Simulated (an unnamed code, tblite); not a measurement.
# K₂PtCl₄ with GFN2-xTB from a Python script

These are simulated results from tblite 0.8.0, not measurements. The cell began as a measured structure and was relaxed with r2SCAN in plane waves (unnamed code). All runs are without spin polarisation.

It is tetragonal, P4/mmm (No. 123); conventional cell a = 7.028 Å, c = 4.134 Å, 29.17 Å³ an atom. Around K lie 8 Cl at 3.24 Å; around Pt lie 4 Cl at 2.31 Å; around Cl lie 1 Pt at 2.31 Å and 4 K at 3.24 Å.

tblite solves periodic systems at the zone centre alone, so the script builds a cluster of 2×2×2 conventional cells (56 atoms), which folds in a coarse mesh of k points.

The script, run.py:

```python
import json
from ase import Atoms
from ase.build import make_supercell
from ase.units import Bohr, GPa, Hartree
from tblite.interface import Calculator

atoms = Atoms(['K', 'K', 'Pt', 'Cl', 'Cl', 'Cl', 'Cl'],
              cell=[[7.0276759, 0.0, 0.0], [0.0, 7.0276759, 0.0], [0.0, 0.0, 4.13433339]],
              scaled_positions=[[0.0, 0.5, 0.5], [0.5, 0.0, 0.5], [0.0, 0.0, 0.0], [0.232920953, 0.232920953, 0.0], [0.767079047, 0.232920953, 0.0], [0.767079047, 0.767079047, 0.0], [0.232920953, 0.767079047, 0.0]],
              pbc=True)
cluster = make_supercell(atoms, [[2, 0, 0], [0, 2, 0], [0, 0, 2]])
calc = Calculator('GFN2-xTB', cluster.numbers, cluster.positions / Bohr, lattice=cluster.cell[:] / Bohr, periodic=cluster.pbc)
calc.set('temperature', 0.02 / Hartree)
calc.set('max-iter', 150)
res = calc.singlepoint()
levels = res.get('orbital-energies') * Hartree
nv = round(res.get('orbital-occupations').sum() / 2)
cells = len(cluster) // len(atoms)
out = {'energy_per_cell': res.get('energy') * Hartree / cells, 'homo': levels[nv - 1], 'lumo': levels[nv],
       'stress': (-res.get('virial') * Hartree / cluster.get_volume() / GPa).tolist(), 'charges': res.get('charges')[:len(atoms)].tolist(), 'electrons': 2 * nv / cells}
json.dump(out, open('results.json', 'w'))
for key, value in out.items():
    print(key, value)
```

Command: `python run.py`.

Output:

```
------------------------------------------------------------
  cycle        total energy    energy error   density error
------------------------------------------------------------
      1     -187.7572096537  -1.8783269E+02   5.5706005E-01
      2     -188.3374150373  -5.8020538E-01   3.1543211E-01
      3     -188.7349193399  -3.9750430E-01   1.3851444E-01
      4     -188.8177542691  -8.2834929E-02   4.3515203E-02
      5     -188.8236199567  -5.8656876E-03   2.6289975E-02
      6     -188.8199655624   3.6543944E-03   5.8073467E-02
      7     -188.8201483298  -1.8276740E-04   5.6423583E-02
      8     -188.8231188395  -2.9705097E-03   3.1879111E-02
      9     -188.8237778945  -6.5905500E-04   1.4884978E-02
     10     -188.8239514538  -1.7355928E-04   5.0644944E-03
     11     -188.8239637389  -1.2285126E-05   2.5004969E-03
     12     -188.8239668603  -3.1214100E-06   1.1279623E-03
     13     -188.8239676338  -7.7351208E-07   6.8683135E-05
     14     -188.8239676336   2.3067059E-10   6.1103682E-05
     15     -188.8239676340  -3.8980374E-10   4.8481364E-05
     16     -188.8239676351  -1.0761312E-09   2.6199760E-05
     17     -188.8239676356  -5.1531401E-10   4.7352513E-06
------------------------------------------------------------

energy_per_cell -642.2702342479995
homo -10.931644773365038
lumo -8.851566909595455
stress [[-4.5512607446698725, -4.132371555089745e-06, -2.6090510761672197e-06], [-4.132371555205467e-06, -4.551260744672793, -2.259532009771899e-06], [-2.6090510760845463e-06, -2.259532009723202e-06, -3.972633371826627]]
charges [0.7644041493364204, 0.7644041492317171, -0.35019982651188275, -0.29464693149989307, -0.2946416211604807, -0.2946363242024331, -0.29464162116048076]
electrons 40.0
```

The cycle table is in hartree for the whole cluster, and the lines after it are in eV (the energy for one cell). The printed stress is in GPa and positive in compression, and the pressure is its mean diagonal.

GFN2-xTB gives a gap of 2.08 eV. On the same cell, plane-wave PBE (unnamed code, 4×4×6 k points and the special points) gives a gap of 1.82 eV and r2SCAN a gap of 2.17 eV; on shared hosts these took about 12 and 29 core-seconds on the 7-atom cell. Spin-orbit coupling, left out in all these runs, can cut or reorder the gap by tenths of an eV, up to about 1 eV with Pb or Bi. xTB was fitted to molecules, so gaps, charges and pressures of solids can be far off, and the gap also depends on the size of the cluster.

The same script was run on cells scaled at fixed shape and fractional coordinates:

```csv
volume (Å³/atom),energy (meV/atom),"pressure (GPa, positive in compression)",gap (eV)
25.67,-70.7,-1.75,2.78
27.42,-42.5,-3.32,2.41
29.17,0.0,-4.36,2.08
30.92,51.5,-5.03,1.79
32.67,110.7,-5.47,1.55
```

The minimum lies beyond the smallest of these volumes.

xTB was fitted mostly to molecules, and a small cluster samples few k points, so gaps, pressures and kinks along a curve can be far from a solid's.

Spin-orbit coupling is left out, which matters wherever the heavy atoms make up the band edges.
